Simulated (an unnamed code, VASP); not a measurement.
## CaF2 in VASP and in the unnamed code

```xyz
3
Lattice="0.0000 2.7039 2.7039 2.7313 -0.0273 2.7313 2.7313 2.7313 -0.0273" Properties=species:S:1:pos:R:3 pbc="T T T"
Ca    0.0000    0.0000    0.0000
F     1.3656    1.3520    1.3520
F     4.0969    4.0559    4.0559
```

Change from the starting cell: strain -0.0200 x Voigt [0, 0, 0, 1, 0, 0], atoms carried along.

Alike in both runs: task single point; functional PBEsol; k mesh 8 × 8 × 8; occupations gaussian, width 0.05 eV; no spin polarisation.

```csv
,VASP,unnamed code
version,VASP 6.6.1,unnamed code
potentials or method,"VASP PAW PBE potentials, release 64 (Ca_sv, F)","scalar-relativistic, plane waves, PAW"
plane-wave cutoff (eV),520,420
valence electrons in the cell,24,24
```

VASP gave:

- gap on the k mesh at the Fermi level (eV): 7.09
- least direct gap on the mesh (eV): 7.34
- pressure (GPa): -1.6
- largest component of the traceless stress (GPa): 0.75
- rms of the force components (eV/Å): 0.021

Which values does the unnamed code return?

gap on the k mesh at the Fermi level (eV): 7.11; least direct gap on the mesh (eV): 7.36; pressure (GPa): -1.9; largest component of the traceless stress (GPa): 0.70; rms of the force components (eV/Å): 0.019.

Atom by atom the forces differ by 0.002 eV/Å (rms over components).

Caveats: the PAW data sets were made with another functional, which shifts forces and pressure a little (VASP). A k mesh can miss the band edges.

Cost of the runs:

- unnamed code: 2.2 s of wall time on 1 thread (processor not recorded), started by `dft run input.yaml --threads 1 --pin off --max-ram 1228MiB --backend cpu --events-out ev --progress --plain --runs-dir out`.

Each run was timed once on a host shared with other jobs, which can slow it. A run may also have computed things that aren't shown. The unnamed code was a development build. These times show the scale of the cost.
